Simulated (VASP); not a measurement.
# SiO2 (R32) in VASP: notebook

The runs below take SiO2 through relaxation of cell and atoms, with LDA, r2SCAN.

Everything below comes from runs of VASP 6.6.1. Logs are shortened: lines on timing, memory, paths and dates and some standing lists are left out, and cuts for length are marked.

**1. Starting point**

Symmetry: R32, No. 155, trigonal system. Conventional cell: a = 7.951 Å, b = 7.951 Å, c = 7.850 Å, α = 90.00°, β = 90.00°, γ = 120.00°. Si (site symmetry 2) is surrounded by 4 O at 1.61 to 1.62 Å. Around O (site symmetry 2) lie 2 Si at 1.61 Å. Around O (site symmetry 2) lie 2 Si at 1.62 Å.

The cell comes from a database or a generator and needn't be the stable form of this composition.

**2. Relaxation of cell and atoms, LDA**

Input file INCAR:

```
PREC = Accurate
ENCUT = 600
EDIFF = 1E-6
ISMEAR = 0
SIGMA = 0.02
LREAL = F
LASPH = T
NELM = 60
ALGO = Fast
ISIF = 3
LWAVE = F
LCHARG = F
IBRION = 2
NSW = 40
EDIFFG = -0.01
KPAR = 4
```

Input file KPOINTS:

```
regular mesh
0
Gamma
  4 4 4
```

Input file POSCAR:

```
SiO2
1.0
    3.9755720963      2.2952976200      2.6165425814
   -3.9755720963      2.2952976200      2.6165425814
    0.0000000000     -4.5905952400      2.6165425814
Si O
3 6
Direct
    0.2843290800      0.5000000000      0.7156709200
    0.5000000000      0.7156709200      0.2843290800
    0.7156709200      0.2843290800      0.5000000000
    0.3335183350      0.6664816650      0.0000000000
    0.6664816650      0.0000000000      0.3335183350
    0.0000000000      0.3335183350      0.6664816650
    0.6905117700      0.5000000000      0.3094882300
    0.5000000000      0.3094882300      0.6905117700
    0.3094882300      0.6905117700      0.5000000000
```

Potentials or basis: VASP PAW LDA potentials, release 64 (Si, O).

Launch:

```console
> cat potpaw_LDA.64/Si/POTCAR potpaw_LDA.64/O/POTCAR > POTCAR
> mpirun -np 4 vasp_std > vasp.out
```

OUTCAR:

```text
PREC = Accurate
   ENCUT = 600
   EDIFF = 1E-6
   ISMEAR = 0
   LREAL = F
   LASPH = T
   NELM = 60
   ISIF = 3
   IBRION = 2
   NSW = 40
   EDIFFG = -0.01

 ion  position               nearest neighbor table
   1  0.284  0.500  0.716-   6 1.61   4 1.61   8 1.62   9 1.62   3 2.97   2 2.97   3 3.08   2 3.08

   2  0.500  0.716  0.284-   5 1.61   4 1.61   7 1.62   9 1.62   3 2.97   1 2.97   3 3.08   1 3.08

   3  0.716  0.284  0.500-   5 1.61   6 1.61   7 1.62   8 1.62   1 2.97   2 2.97   1 3.08   2 3.08

   4  0.334  0.666  0.000-   1 1.61   2 1.61
   5  0.666  0.000  0.334-   3 1.61   2 1.61
   6  0.000  0.334  0.666-   3 1.61   1 1.61
   7  0.691  0.500  0.309-   2 1.62   3 1.62
   8  0.500  0.309  0.691-   1 1.62   3 1.62
   9  0.309  0.691  0.500-   1 1.62   2 1.62

  LATTYP: Found a trigonal (rhomboedric) cell.
 ALAT       =     5.2839246529
 COS(alpha) =    -0.1321814394

  Lattice vectors:

 A1 = (   3.9755720963,   2.2952976200,   2.6165425814)
 A2 = (  -3.9755720963,   2.2952976200,   2.6165425814)
 A3 = (   0.0000000000,  -4.5905952400,   2.6165425814)

Analysis of symmetry for initial positions (statically):
=====================================================================
 Subroutine PRICEL returns:
 Original cell was already a primitive cell.

 Routine SETGRP: Setting up the symmetry group for a
 trigonal (rhombohedral) supercell.

 Subroutine GETGRP returns: Found  6 space group operations
 (whereof  6 operations were pure point group operations)
 out of a pool of 12 trial point group operations.

The static configuration has the point symmetry D_3 .

Analysis of symmetry for dynamics (positions and initial velocities):
=====================================================================
 Subroutine PRICEL returns:
 Original cell was already a primitive cell.

 Routine SETGRP: Setting up the symmetry group for a
 trigonal (rhombohedral) supercell.

 Subroutine GETGRP returns: Found  6 space group operations
 (whereof  6 operations were pure point group operations)
 out of a pool of 12 trial point group operations.

The dynamic configuration has the point symmetry D_3 .

 Subroutine INISYM returns: Found  6 space group operations
 (whereof  6 operations are pure point group operations),
 and found     1 'primitive' translations

----------------------------------------------------------------------------------------
[... 98 lines left out ...]
   NSW    =     40    number of steps for IOM
   IBRION =      2    ionic relax: 0-MD 1-quasi-New 2-CG
   NFREE  =      1    steps in history (QN), initial steepest desc. (CG)
   ISIF   =      3    stress and relaxation
   ISYM   =      2    0-nonsym 1-usesym 2-fastsym
   POTIM  = 0.5000    time-step for ionic-motion
   TEBEG  =    0.0;   TEEND  =   0.0 temperature during run
   PSTRESS=    0.0 pullay stress
   NELECT =      48.0000    total number of electrons
   NUPDOWN=      -1.0000    fix difference up-down
   EMIN   =  10.00;   EMAX   =-10.00  energy-range for DOS
   EFERMI =   0.00;   METHOD = LEGACY
   ISMEAR =     0;   SIGMA  =   0.02  broadening in eV -4-tet -1-fermi 0-gaus
   EFERMI_NEDOS =   21; number of points for ismear=-14 and -15
   IALGO  =     68    algorithm
   IMIX   =      4    mixing-type and parameters
     AMIX     =   0.40;   BMIX     =  1.00
     AMIX_MAG =   1.60;   BMIX_MAG =  1.00
  volume/ion in A,a.u.               =      15.92       107.42
  Fermi-wavevector in a.u.,A,eV,Ry     =   1.137058  2.148728 17.590989  1.292901
  Thomas-Fermi vector in A             =   2.273763
   LORBIT       =      0    0 simple, 1 ext, 2 COOP (PROOUT), +10 PAW based schemes
   GGA     = CA    functional components
   LHFCALC =     F    Hartree Fock is set to
   AEXX    =    0.0000 exact exchange contribution
   IVDW    =     0    specifies the selected vdW correction
   LEPSILON=     F    determine dielectric tensor
   LRPA    =     F    only Hartree local field effects (RPA)
 conjugate gradient relaxation of ions
 non-spin polarized calculation
 RMM-DIIS sequential band-by-band and
 Gauss-broadening in eV      SIGMA  =   0.02
  energy-cutoff  :      600.00
  volume of cell :      143.26
 maximum number of plane-waves:      4802
   NGX = 21   NGY = 21   NGZ = 21

--------------------------------------- Ionic step        1  -------------------------------------------

 number of electron      47.9999966 magnetization

 Free energy of the ion-electron system (eV)
  ---------------------------------------------------
  ext. energy  EPLUGINS =         0.00000000
  ---------------------------------------------------
  free energy    TOTEN  =       -77.53976409 eV

  energy without entropy =      -77.53976409  energy(sigma->0) =      -77.53976409

------------------------ aborting loop because EDIFF is reached ----------------------------------------

  FORCE on cell =-STRESS in cart. coord.  units (eV):
  Direction    XX          YY          ZZ          XY          YZ          ZX
  --------------------------------------------------------------------------------------
  -------------------------------------------------------------------------------------
  Total       -1.0647104     -1.0647104     -1.0654814      0.0000000      0.0000000      0.0000000
  in kB      -11.9076038    -11.9076038    -11.9162272      0.0000000      0.0000000      0.0000000
  external PRESSURE =     -11.9104783 kB  Pullay stress =       0.0000000 kB
[... 110 lines left out ...]
  FREE ENERGIE OF THE ION-ELECTRON SYSTEM (eV)
  ---------------------------------------------------
  free  energy   TOTEN  =       -77.5436487797 eV

  energy  without entropy=      -77.5436487797  energy(sigma->0) =      -77.54364878

[... ionic steps 4 to 14 ...]

--------------------------------------- Ionic step       15  -------------------------------------------

 number of electron      47.9999962 magnetization

------------------------ aborting loop because EDIFF is reached ----------------------------------------
[... 81 lines left out ...]
--------------------------------------- Ionic step       17  -------------------------------------------

 number of electron      47.9999962 magnetization

 Free energy of the ion-electron system (eV)
  ---------------------------------------------------
  ext. energy  EPLUGINS =         0.00000000
  ---------------------------------------------------
  free energy    TOTEN  =       -77.54434391 eV

  energy without entropy =      -77.54434391  energy(sigma->0) =      -77.54434391

 E-fermi :  -0.9004     XC(G=0):  -8.3767

 val. band max:       -1.0040254282   @ k =   0.0000   0.0000   0.0000
 cond. band min:       4.5823583251   @ k =   0.0000   0.0000   0.0000
 fundamental gap:      5.5863837533
 Fermi energy:        -0.9003739177

 k-point     1 :       0.0000    0.0000    0.0000
  band No.  band energies     occupation
      1     -20.1671      2.00000
      2     -18.5309      2.00000
      3     -18.5309      2.00000
      4     -18.0795      2.00000
      5     -17.9257      2.00000
      6     -17.9257      2.00000
[... 441 lines left out ...]
  FREE ENERGIE OF THE ION-ELECTRON SYSTEM (eV)
  ---------------------------------------------------
  free  energy   TOTEN  =       -77.5443439138 eV

  energy  without entropy=      -77.5443439138  energy(sigma->0) =      -77.54434391

 reached required accuracy - stopping structural energy minimisation
```

CONTCAR:

```text
SiO2
   1.00000000000000
     3.9580816007571857    2.2851994776898539    2.6125527771988799
    -3.9580816007571857    2.2851994776898539    2.6125527771988799
     0.0000000000000000   -4.5703989553797078    2.6125527771988799
  Si              O
     3     6
Direct
     0.2842306333571831    0.5000000000000000    0.7157693666428172
     0.5000000000000000    0.7157693666428172    0.2842306333571831
     0.7157693666428172    0.2842306333571831    0.5000000000000000
     0.3332344150696228    0.6667655849303771    0.0000000000000000
     0.6667655849303771    0.0000000000000000    0.3332344150696227
     0.0000000000000000    0.3332344150696228    0.6667655849303771
     0.6913587808141723    0.5000000000000000    0.3086412191858278
     0.5000000000000000    0.3086412191858278    0.6913587808141723
     0.3086412191858278    0.6913587808141723    0.5000000000000000

  0.00000000E+00  0.00000000E+00  0.00000000E+00
  0.00000000E+00  0.00000000E+00  0.00000000E+00
  0.00000000E+00  0.00000000E+00  0.00000000E+00
  0.00000000E+00  0.00000000E+00  0.00000000E+00
  0.00000000E+00  0.00000000E+00  0.00000000E+00
  0.00000000E+00  0.00000000E+00  0.00000000E+00
  0.00000000E+00  0.00000000E+00  0.00000000E+00
  0.00000000E+00  0.00000000E+00  0.00000000E+00
  0.00000000E+00  0.00000000E+00  0.00000000E+00
```

It took 2.1 min on 4 MPI ranks of Intel Xeon Platinum 8488C (Sapphire Rapids), shared host; peak memory 0.23 GiB.

What came out:

```yaml
Free_energy: -77.5443 eV
Relaxed_volume: 15.75 Å³/atom
Relaxed_cell: a = 5.264 Å, b = 5.264 Å, c = 5.264 Å, α = 97.50°, β = 97.50°, γ = 97.50°
Space_group_after_relaxing_to_0.05_Å: R32 (No. 155)
Energy_gained_by_relaxing: 0.5 meV/atom
Ionic_steps: 17
Pressure_after_relaxing: 0.0 GPa
Largest_force_after_relaxing: 0.009 eV/Å
Band_gap_on_the_k_mesh: 5.59 eV, direct
```

Forces on the atoms (eV/Å):
```
Si  -0.001 -0.002  0.000
Si  -0.001  0.002  0.000
Si   0.002  0.000  0.000
O   -0.009  0.000  0.000
O    0.005  0.008  0.000
O    0.005 -0.008  0.000
O   -0.003 -0.005  0.000
O   -0.003  0.005  0.000
O    0.006  0.000  0.000
```

Step by step:
```tsv
step	energy change (eV)	largest force (eV/Å)	pressure (GPa)	volume (Å³)
1	0.0000	0.0713	-1.19	143.26
2	0.0055	0.2602	1.78	140.82
3	-0.0039	0.0683	-0.06	142.29
4	-0.0039	0.0711	-0.02	142.27
5	-0.0041	0.0795	0.08	142.09
6	-0.0042	0.0480	0.04	142.15
7	-0.0043	0.0326	-0.07	142.11
8	-0.0043	0.0115	-0.04	142.12
9	-0.0044	0.0178	-0.02	142.05
10	-0.0044	0.0370	0.12	141.85
11	-0.0044	0.0330	0.10	141.89
12	-0.0045	0.0275	0.08	141.88
13	-0.0045	0.0155	0.06	141.86
14	-0.0045	0.0205	0.03	141.80
15	-0.0046	0.0161	0.01	141.79
16	-0.0046	0.0107	-0.02	141.79
17	-0.0046	0.0092	-0.01	141.78
```

Final structure:
```cif
data_structure
_symmetry_space_group_name_H-M 'P 1'
_symmetry_Int_Tables_number 1
_cell_length_a 5.2644
_cell_length_b 5.2644
_cell_length_c 5.2644
_cell_angle_alpha 97.503
_cell_angle_beta 97.503
_cell_angle_gamma 97.503
_cell_volume 141.78
loop_
_atom_site_label
_atom_site_type_symbol
_atom_site_fract_x
_atom_site_fract_y
_atom_site_fract_z
_atom_site_occupancy
Si1 Si 0.28423 0.50000 0.71577 1
Si2 Si 0.50000 0.71577 0.28423 1
Si3 Si 0.71577 0.28423 0.50000 1
O1 O 0.33323 0.66677 0.00000 1
O2 O 0.66677 0.00000 0.33323 1
O3 O 0.00000 0.33323 0.66677 1
O4 O 0.69136 0.50000 0.30864 1
O5 O 0.50000 0.30864 0.69136 1
O6 O 0.30864 0.69136 0.50000 1
```

Levels at points of the mesh, in eV from the valence-band top:
```
           k point  band 21  band 22  band 23  band 24  band 25  band 26  band 27  band 28
(0.00, 0.00, 0.00)    -0.84    -0.36    -0.36     0.00     5.59     9.05     9.20     9.38
(0.50, 0.00, 0.00)    -0.87    -0.80    -0.28    -0.04     7.20     7.68     8.77     9.50
(0.50, 0.50, 0.00)    -0.99    -0.81    -0.45    -0.15     7.88     8.51     8.70     9.06
(0.50, 0.50, 0.50)    -1.00    -1.00    -0.79    -0.79     8.56     8.96     9.39     9.39
```

**3. Relaxation of cell and atoms, r2SCAN**

Input file INCAR:

```
PREC     = Accurate       # precision mode
ENCUT    = 600            # plane-wave cutoff, eV
EDIFF    = 1E-6           # SCF threshold, eV
ISMEAR   = 0              # smearing method
SIGMA    = 0.02           # smearing width, eV
LREAL    = F              # projectors in reciprocal space
LASPH    = T              # aspherical terms in the spheres
NELM     = 100            # most SCF steps
ALGO     = Normal         # electronic algorithm
ISIF     = 3              # what is computed and relaxed
LWAVE    = F              # write WAVECAR
LCHARG   = F              # write CHGCAR
METAGGA  = R2SCAN         # meta-GGA
LMIXTAU  = T            
IBRION   = 2              # ionic algorithm
NSW      = 40             # ionic steps
EDIFFG   = -0.01          # ionic threshold
KPAR     = 4
```

Input file KPOINTS:

```
Automatic mesh
0
Gamma
  4 4 4
```

POSCAR is that of step 2.

Potentials or basis: VASP PAW PBE potentials, release 64 (Si, O).

Launch:

```console
> cat potpaw_PBE.64/Si/POTCAR potpaw_PBE.64/O/POTCAR > POTCAR
> mpirun -np 4 vasp_std > vasp.out
```

It took 3.8 min on 4 MPI ranks of Intel Xeon Platinum 8259CL at 2.50GHz (Skylake/Cascade Lake), shared host; peak memory 0.3 GiB.

The run converged. Its results:

```yaml
Free_energy: -89.0940 eV
Relaxed_volume: 15.92 Å³/atom
Relaxed_cell: a = 5.284 Å, b = 5.284 Å, c = 5.284 Å, α = 97.56°, β = 97.56°, γ = 97.56°
Space_group_after_relaxing_to_0.05_Å: R32 (No. 155)
Energy_gained_by_relaxing: 0.0 meV/atom
Ionic_steps: 4
Pressure_after_relaxing: 0.0 GPa
Largest_force_after_relaxing: 0.007 eV/Å
Band_gap_on_the_k_mesh: 6.37 eV, direct
```

Forces in eV/Å, atoms in the order of the input:
```
Si  -0.002 -0.003  0.000
Si  -0.002  0.003  0.000
Si   0.004  0.000  0.000
O    0.007  0.000  0.000
O   -0.003 -0.006  0.000
O   -0.003  0.006  0.000
O    0.002  0.004  0.000
O    0.002 -0.004  0.000
O   -0.005  0.000  0.000
```

Final structure:
```
Si O
1.0
     3.97459    2.29473    2.61858
    -3.97459    2.29473    2.61858
     0.00000   -4.58946    2.61858
Si O
3 6
Direct
  0.28432 0.50000 0.71568
  0.50000 0.71568 0.28432
  0.71568 0.28432 0.50000
  0.33361 0.66639 0.00000
  0.66639 0.00000 0.33361
  0.00000 0.33361 0.66639
  0.69055 0.50000 0.30945
  0.50000 0.30945 0.69055
  0.30945 0.69055 0.50000
```

Levels at points of the mesh, in eV from the valence-band top:
```
           k point  band 22  band 23  band 24  band 25  band 26  band 27
(0.00, 0.00, 0.00)    -0.34    -0.34     0.00     6.37     9.91    10.32
(0.50, 0.00, 0.00)    -0.79    -0.28    -0.03     8.05     8.46     9.81
(0.50, 0.50, 0.00)    -0.80    -0.44    -0.15     8.70     9.44     9.56
(0.50, 0.50, 0.50)    -0.98    -0.77    -0.77     9.33     9.80    10.45
```

Caveat: the PAW data sets were made with another functional, which shifts forces and pressure a little.
